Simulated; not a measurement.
Starting structure, N2 put at a top S site (SnS$_{2}$, P-3m1 (No. 164), (1 0 0) face):

```xyz
11
Lattice="3.6513 0.0000 0.0000 0.0000 6.0589 0.0000 0.0000 0.0000 28.5323" Properties=species:S:1:pos:R:3 pbc="T T T"
S     0.0000    4.5851    8.5000
Sn    1.8257    0.0000    9.5540
S     0.0000    1.4738   10.6081
S     1.8257    4.5851   11.6621
Sn    0.0000   -0.0679   12.7417
S     1.8257    1.5263   13.6859
S     0.0000    4.6472   14.9073
Sn    1.8257    0.2345   15.8372
S     0.0000    1.1306   17.2104
N     0.0000    1.1306   19.1704
N     0.0000    1.1306   20.2704
```

These are results of DFT PBEsol, scalar-relativistic, plane waves, PAW, not measurements. Settings: cutoff 420 eV, Γ-centred mesh 7×5×1 on the computed 11-atom cell, Gaussian smearing of 0.05 eV; no spin polarisation. The cell repeats along c with a dipole correction in the vacuum.

Atoms 1, 2, 3, 4 (counted from 1) are held. The cell is fixed. Force threshold 0.03 eV/Å.

```
step E − E_final (eV) largest force (eV/Å)
   1             2.630                 4.191
   2             1.526                 3.965
   3             0.738                 2.407
   4             0.332                 1.416
   5             0.223                 3.055
   6             0.123                 1.865
   7             0.060                 0.366
   8             0.029                 0.347
   9             0.011                 0.257
  10             0.003                 0.103
  11             0.021                 0.441
  12             0.003                 0.082
  13             0.001                 0.008
  14             0.001                 0.008
  15             0.002                 0.510
  16             0.001                 0.151
  17             0.000                 0.029
  18             0.000                 0.029
  19             0.000                 0.060
  20             0.000                 0.008
  21             0.000                 0.008
```

(1) What is the final structure?

The end is the local minimum or symmetric point that this start leads to.

## Answers

(1)
```xyz
11
Lattice="3.6513 0.0000 0.0000 0.0000 6.0589 0.0000 0.0000 0.0000 28.5323" Properties=species:S:1:pos:R:3 pbc="T T T"
S     0.0000    4.5851    8.5000
Sn    1.8257    0.0000    9.5540
S     0.0000    1.4738   10.6081
S     1.8257    4.5851   11.6621
Sn    0.0000   -0.0684   12.7425
S     1.8257    1.5311   13.6795
S     0.0000    4.6586   14.9133
Sn    1.8257    0.2512   15.8346
S     0.0000    1.1526   17.2040
N     0.0000    2.1068   20.9596
N     0.0000    1.2279   21.6212
```

Cost: 1 run of about 23 core-minutes, on Arm Neoverse V1 (shared hosts).